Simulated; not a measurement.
**MnPd: a single-point run**

The task is a single-point run on MnPd. The structure is shown as the input types it.

Computed with an electronic-structure code (DFT, r2SCAN, all-electron LAPW, scalar-relativistic, unless a step's input says otherwise).

## (1) The system as given

Symmetry: Pm-3m, No. 221, cubic system. Conventional cell: a = 3.047 Å, b = 3.047 Å, c = 3.047 Å, α = 90.00°, β = 90.00°, γ = 90.00°. Mn (site symmetry m-3m) has 8 Pd at 2.64 Å as nearest neighbours. Around Pd (site symmetry m-3m) lie 8 Mn at 2.64 Å.

As a file:

```
Mn Pd
1.0
     3.04718    0.00000    0.00000
     0.00000    3.04718    0.00000
     0.00000    0.00000    3.04718
Mn Pd
1 1
Direct
  0.00000 0.00000 0.00000
  0.50000 0.50000 0.50000
```

## (2) The calculation

input.yaml

```yaml
crystal:
  lattice:
    - [3.0471754126, 0.0, 0.0]
    - [0.0, 3.0471754126, 0.0]
    - [0.0, 0.0, 3.0471754126]
  atoms:
    - { symbol: Mn, position: [0.0, 0.0, 0.0], spin: 4.0 }
    - { symbol: Pd, position: [0.5, 0.5, 0.5] }
magnetization:
  spin_polarized: true
kpoints:
  mp_grid: { grid: [1, 1, 1] }
scf:
  occupations: { method: fermi_dirac, width: 0.05 }
  max_iter: 60
hamiltonian:
  xc: r2scan
  pseudopotentials: { kind: all_electron, lapw: { basis_error: 0.00025 } }
output:
  forces: true
  stress: true
  eigenvalues: true
```

On the command line:

```
dft run input.yaml --threads 1 --pin off --max-ram 3072MiB --backend cpu --events-out ev --progress --plain --runs-dir out
```

Q: Will this input give a usable result? If not, why, and what should change?

This run ends as converged, with warnings (stability check not made). That alone doesn't make the input a sound one.

The suspect setting: kpoints.mp_grid.grid is [1, 1, 1]. The zone is sampled at a single point, which suits only large cells or molecules.

To check: set kpoints.mp_grid.grid to [11, 11, 11].

Time and hardware: of two timed runs behind this (inputs of 2 atoms), the shorter took 52 s of wall time and the longer 59 s, on one thread (processor not recorded). The program was a development build.
